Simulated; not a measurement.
## Al7C3N3, one structure, two calculations

Cell: a Materials Project structure (computed, not necessarily an observed phase), atoms as given.

Space group P6_3mc (No. 186); a = 3.2514, c = 32.0793 Å, γ = 120.00°.

| site | Wyckoff | site symmetry | x | y | z |
| --- | --- | --- | --- | --- | --- |
| Al1 | 2a | 3m. | 0.0000 | 0.0000 | 0.6111 |
| Al2 | 2a | 3m. | 0.0000 | 0.0000 | 0.3917 |
| Al4 | 2b | 3m. | 0.3333 | 0.6667 | 0.6836 |
| Al5 | 2b | 3m. | 0.3333 | 0.6667 | 0.9698 |
| Al6 | 2a | 3m. | 0.0000 | 0.0000 | 0.2414 |
| Al7 | 2b | 3m. | 0.3333 | 0.6667 | 0.5317 |
| Al8 | 2b | 3m. | 0.3333 | 0.6667 | 0.8130 |
| C15 | 2b | 3m. | 0.6667 | 0.3333 | 0.2520 |
| C16 | 2a | 3m. | 0.0000 | 0.0000 | 0.4998 |
| C19 | 2a | 3m. | 0.0000 | 0.0000 | 0.6712 |
| N21 | 2b | 3m. | 0.3333 | 0.6667 | 0.9121 |
| N23 | 2a | 3m. | 0.0000 | 0.0000 | 0.3340 |
| N25 | 2b | 3m. | 0.6667 | 0.3333 | 0.0885 |

One atom of each set is listed.

First run. The numbers come from a DFT calculation (PBE, plane waves and PAW, scalar-relativistic, 420 eV cutoff, Γ-centred 10×10×1 k-points, Fermi–Dirac smearing 0.02 eV).

```tsv
site	V_zz (10²¹ V/m²)	η
Al1	-3.21	0.00
Al2	-2.47	0.00
Al4	5.21	0.00
Al5	-3.42	0.00
Al6	6.36	0.00
Al7	-4.35	0.00
Al8	-2.16	0.00
C15	1.31	0.00
C16	-0.18	0.00
C19	1.38	0.00
N21	-0.58	0.00
N23	-0.60	0.00
N25	-0.23	0.00
```

Second run. The same atoms and settings, except that the mesh is 12×12×1 and the Fermi–Dirac smearing is 0.05 eV.

**Question.** Given the first result, estimate the second.

**Answer.** 

| site | V_zz | η | change of V_zz |
| --- | --- | --- | --- |
| Al1 | -3.20 | 0.00 | +0.01 |
| Al2 | -2.46 | 0.00 | +0.01 |
| Al4 | 5.21 | 0.00 | 0.00 |
| Al5 | -3.42 | 0.00 | 0.00 |
| Al6 | 6.35 | 0.00 | -0.01 |
| Al7 | -4.34 | 0.00 | +0.01 |
| Al8 | -2.15 | 0.00 | +0.01 |
| C15 | 1.30 | 0.00 | -0.01 |
| C16 | -0.17 | 0.00 | +0.01 |
| C19 | 1.37 | 0.00 | -0.01 |
| N21 | -0.58 | 0.00 | 0.00 |
| N23 | -0.60 | 0.00 | 0.00 |
| N25 | -0.24 | 0.00 | -0.01 |

No V_zz moves by more than 0.02.

Semilocal functionals make gaps too small and can close them, so the real compound need not be a metal.

Cost: of two timed runs behind this (inputs of 26 atoms), the shorter took 43 s of wall time and the longer 62 s, on one thread of Arm Neoverse V2. Launch command: `dft run input.yaml --threads 1 --pin off --max-ram 2560MiB --backend cpu --events-out ev --progress --plain --runs-dir out`. The hosts were shared, so the times are rough. The program was a development build.
